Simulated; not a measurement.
Crystal: PbO2.

```
Pb O
1.0
     4.99496    0.00000    0.00000
     0.00000    4.99496    0.00000
     0.00000    0.00000    3.40900
Pb O
2 4
Cartesian
  2.4975 2.4975 1.7045
  0.0000 0.0000 0.0000
  3.4594 3.4594 0.0000
  4.0331 0.9619 1.7045
  0.9619 4.0331 1.7045
  1.5356 1.5356 0.0000
```

The cell is a database's computed one.

Base run:

```yaml
Program: an electronic-structure code
Functional: PBE
Potentials_or_basis: all-electron LAPW, scalar-relativistic
Cutoff: 343 eV
Density_cutoff: 1372 eV
Basis_error_allowed: 0.002 eV/atom
k_mesh: 6 × 6 × 8
Occupations: fermi-dirac, width 0.05 eV
Spin: no spin polarisation
```

Its results: pressure 5.7 GPa.

Q: The run is repeated on the same cell with these changes: functional from PBE to r2SCAN. What comes out?

A: Pressure -0.8 GPa.

Not every run made on this cell is shown here.

Run times: of two timed runs behind this (inputs of 6 atoms), the shorter took 32 s of wall time and the longer 36 s, on 4 threads of Intel Xeon Platinum 8259CL (Skylake/Cascade Lake). The hosts were shared, and the program was a development build.
